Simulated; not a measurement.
The elements of this relaxed trial crystal are hidden behind letters.

```
lattice vectors (Å)
   2.7922    0.0000    0.0000
  -1.3961    2.4181    0.0000
   0.0000    0.0000    6.4509
fractional positions
X 0.0000 0.0000 0.0000
Z 0.0000 0.0000 0.5000
Q 0.6667 0.3333 0.1528
Q 0.3333 0.6667 0.8472
```

Method: DFT PBE, scalar-relativistic, plane waves, PAW. The final run on the 4-atom cell used 420 eV, a Γ-centred 12×12×6 mesh, 0.10 eV smearing and collinear spin.

```
Space group                                : P-3m1 (No. 164)
Conventional cell                          : a = 2.792 Å, c = 6.451 Å
Volume per atom                            : 10.89 Å³
Density                                    : 7.52 g/cm³
Energy over the elements                   : −0.48 eV/atom
Gap on the 12×12×6 mesh of the 4-atom cell : 0 eV (a metal)
Net moment per atom                        : 0.17 μB
```

Energies are uncorrected and count from the elements' standard states at the same level.

Question: X is a d-block element of period 4, Z is a d-block element of period 5 and Q is a p-block element of period 2. Which elements are they?

Answer: X = Co, Z = Pd, Q = O, so the formula is CoPdO2. Density times volume gives a mean mass of 7.52 × 10.89/1.6605 = 49.3 u per atom, and this set has 49.3 u. Co is surrounded by 6 O at 1.89 Å, 6 Co at 2.79 Å and 2 Pd at 3.23 Å; Pd is surrounded by 6 O at 2.76 Å, 6 Pd at 2.79 Å and 2 Co at 3.23 Å; O has 3 Co at 1.89 Å, 3 O at 2.55 Å and 3 Pd at 2.76 Å. Other sets within the hints have nearly the same mass, so mass alone doesn't settle it; this one was computed.

No Hubbard U is applied to the 3d shell of Co. The magnetic state reached may not be the lowest. Symmetry constrained the relaxation, so the result can be a saddle point. Another cell of the same search, in R-3m, lies 16 meV/atom lower, so this cell isn't the stable form at this level. A cell as deposited in COD, relaxed alike (R-3m), lies 0.35 eV/atom below the lowest cell that the search refined.

Cost: 5 of the runs behind this (inputs of 4 atoms; 1 unconverged or failed) lasted 23 s to 5.1 min of wall time each (median 98 s), on one thread of Arm Neoverse V1. Launch command: `dft run input.yaml --threads 1 --pin off --max-ram 2560MiB --backend cpu --events-out ev --progress --plain --runs-dir out`. The hosts were shared with other jobs. The program was a development build.
